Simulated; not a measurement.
Input of a run:

The input input.yaml:

```yaml
crystal:
  lattice:
    - [-1.417614195, 1.972290155, 4.22046575]
    - [1.417614195, -1.972290155, 4.22046575]
    - [1.417614195, 1.972290155, -4.22046575]
  atoms:
    - { symbol: Pd, position: [0.33342373, 0.33342373, 0.0] }
    - { symbol: Pd, position: [0.66657627, 0.66657627, 0.0] }
    - { symbol: Nb, position: [0.0, 0.0, 0.0] }
hamiltonian:
  xc: pbesol
  pseudopotentials: { kind: paw }
kpoints:
  mp_grid: { grid: [10, 10, 10] }
scf:
  occupations: { method: fermi_dirac, width: 0.05 }
phonons:
  method: dfpt
```

Potentials or basis: built-in PAW.

The run is started by

```bash
$ dft run input.yaml --threads 2 --pin off --max-ram 5632MiB --backend cpu --events-out ev --progress --plain --runs-dir out
```

Question: Estimate the highest phonon frequency at Γ.

Answer: 185 cm⁻¹.

Question: Predict the band gap on the k mesh.

Answer: None (metal or under the smearing width).

Phonon frequencies in cm⁻¹ (negative: imaginary):
```
              q point                    frequencies
(0.000, 0.000, 0.000)  0 0 0 129 132 178 178 181 185
```

Time and hardware: a run of the PBEsol phonon calculation behind this took 2.2 min on 2 threads of Arm Neoverse V1, with a peak memory of 0.94 GiB. The host was shared, and the program was a development build.
